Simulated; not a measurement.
**Ga2S3 at a changed volume — field gradients at the nuclei**

The cell is a structure deposited in the COD, relaxed with PBE at fixed cell and then changed (volume scaled by 0.98, ions relaxed).

Space group Cc (No. 9); a = 11.0325, b = 6.3521, c = 6.9739 Å, β = 121.17°.

```csv
site,Wyckoff,site symmetry,x,y,z
Ga1,4a,1,0.5412,0.9032,0.1234
Ga3,4a,1,0.1999,0.9314,0.1160
S5,4a,1,0.4905,0.5827,0.9796
S7,4a,1,0.3387,0.8978,0.5040
S9,4a,1,0.6789,0.0799,0.0099
```

One atom of each set is listed; the run and its k-mesh use a cell of 10 atoms with edges of 6.37, 6.37, 6.97 Å.

Method: Kohn–Sham DFT, PBE, plane waves and PAW, scalar-relativistic, 420 eV cutoff, Γ-centred 8×8×7 k-points, Fermi–Dirac smearing 0.02 eV.

V_zz is the principal component of the electric field gradient with the largest magnitude, η = (V_xx − V_yy)/V_zz and C_Q = eQV_zz/h.

⁶⁹Ga: I = 3/2, Q = 171.0 mb; ³³S: I = 3/2, Q = -69.40 mb. Q values from Pyykkö, Mol. Phys. 116, 1328 (2018).

```
site  atoms                 first shell  V_zz (10²¹ V/m²)     η  C_Q (MHz)
 Ga1      2          4 S at 2.21–2.33 Å             -5.38  0.32      -22.2
 Ga3      2          4 S at 2.21–2.33 Å             -5.65  0.18      -23.3
  S5      2  2 Ga at 2.21 Å, angle 104°            -15.39  0.48       25.8
  S7      2         3 Ga at 2.31–2.33 Å             -9.05  0.11       15.2
  S9      2         3 Ga at 2.31–2.33 Å             -9.14  0.04       15.3
```

At Ga1 and Ga3 V_zz points along its shortest bond, to S (within 4°) in each case. At S7 and S9 V_zz stands upright on the plane through its three neighbours (within 2°) in each case. At S5 V_zz stands upright on the plane of its two bonds (within 1°).

The relaxation (3 steps) took 56 s of wall time (3.6 min of CPU time) and 1.6 GiB at its peak, on 4 threads of Intel Xeon Platinum 8488C (Sapphire Rapids) (x86_64; 16 cores open to the job, memory cap 8.0 GiB, no GPU), a shared host with a load of 0.2 a core.
